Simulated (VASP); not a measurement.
# Hybrid whose share of exact exchange follows its own dielectric constant for 5 systems

PBE-EpsX, share of exact exchange made self-consistent with the dielectric constant, VASP 6.6.1. Cycles of the dielectric constant: 3; k mesh: 4 × 4 × 4; ENCUT (eV): 450.

| System | Space group | Gap, path and mesh (eV) | Direct gap, path and mesh (eV) | Share of exact exchange (from 1/ε∞) |
|---|---|---|---|---|
| SrO | Fm-3m | 5.99 | 6.10 | 0.306 |
| Si | Fd-3m | 1.07 | 3.07 | 0.089 |
| SiC | F-43m | 2.34 | 5.74 | 0.154 |
| BaS | Fm-3m | 3.58 | 3.75 | 0.230 |
| BAs | F-43m | 1.81 | 3.97 | 0.113 |

Limits: Unscreened exchange converges slowly with the k mesh, and this mesh is modest; the dielectric constant comes from finite fields on this mesh and isn't converged with it; the cycles sample the exchange on half the mesh in each direction and the last run on all of it, so only the last gap is the result.

## Input for SiC (F-43m)

INCAR.step1:
```
PREC = Accurate
ENCUT = 450
EDIFF = 1E-8
ISMEAR = 0
SIGMA = 0.02
LREAL = F
LASPH = T
GGA_COMPAT = F
ALGO = Normal
NELM = 150
ISIF = 2
LWAVE = T
LCHARG = F
GGA = PE
LCALCEPS = T
KPAR = 4
```

INCAR.step2, as INCAR.step1 but for:
```
- EDIFF = 1E-8
+ EDIFF = 1E-7
+ LHFCALC = T
+ AEXX = 0.1534
+ PRECFOCK = Fast
+ NKRED = 2
+ ISTART = 1
+ HFRCUT = -1
```

INCAR.step3, as INCAR.step2 but for:
```
- AEXX = 0.1534
+ AEXX = 0.1539
```

INCAR.step5, as INCAR.step3 but for:
```
- EDIFF = 1E-7
- LWAVE = T
- NKRED = 2
- LCALCEPS = T
+ EDIFF = 1E-6
+ LWAVE = F
```

KPOINTS:
```
k-points
0
Gamma
  4 4 4
```

KPOINTS_OPT:
```
path GXWKGLUWLK,UX
5
line-mode
reciprocal
 0.0000000000  0.0000000000  0.0000000000  G
 0.5000000000  0.0000000000  0.5000000000  X

 0.5000000000  0.0000000000  0.5000000000  X
 0.5000000000  0.2500000000  0.7500000000  W

 0.5000000000  0.2500000000  0.7500000000  W
 0.3750000000  0.3750000000  0.7500000000  K

 0.3750000000  0.3750000000  0.7500000000  K
[... 10 lines left out ...]

 0.5000000000  0.2500000000  0.7500000000  W
 0.5000000000  0.5000000000  0.5000000000  L

 0.5000000000  0.5000000000  0.5000000000  L
 0.3750000000  0.3750000000  0.7500000000  K

 0.6250000000  0.2500000000  0.6250000000  U
 0.5000000000  0.0000000000  0.5000000000  X
```

POSCAR:
```
SiC
1.0
    0.0000000000      2.1790000000      2.1790000000
    2.1790000000      0.0000000000      2.1790000000
    2.1790000000      2.1790000000      0.0000000000
Si C
1 1
Direct
    0.0000000000      0.0000000000      0.0000000000
    0.7500000000      0.7500000000      0.7500000000
```

Commands (each step's output is kept before the next begins):
```
cat potpaw_PBE.64/Si/POTCAR potpaw_PBE.64/C/POTCAR > POTCAR
cp INCAR.step1 INCAR
mpirun -np 4 vasp_std > vasp.out
cp INCAR.step2 INCAR
mpirun -np 4 vasp_std > vasp.out
cp INCAR.step3 INCAR
mpirun -np 4 vasp_std > vasp.out
mpirun -np 4 vasp_std > vasp.out
cp INCAR.step5 INCAR
mpirun -np 4 vasp_std > vasp.out
```

Timing: 5 timed runs behind this (inputs of 2 atoms) needed 2.2 to 11 min of wall time each (median 4.2 min), on 4 MPI ranks of various AMD EPYC and Intel Xeon processors. The hosts were shared with other jobs.
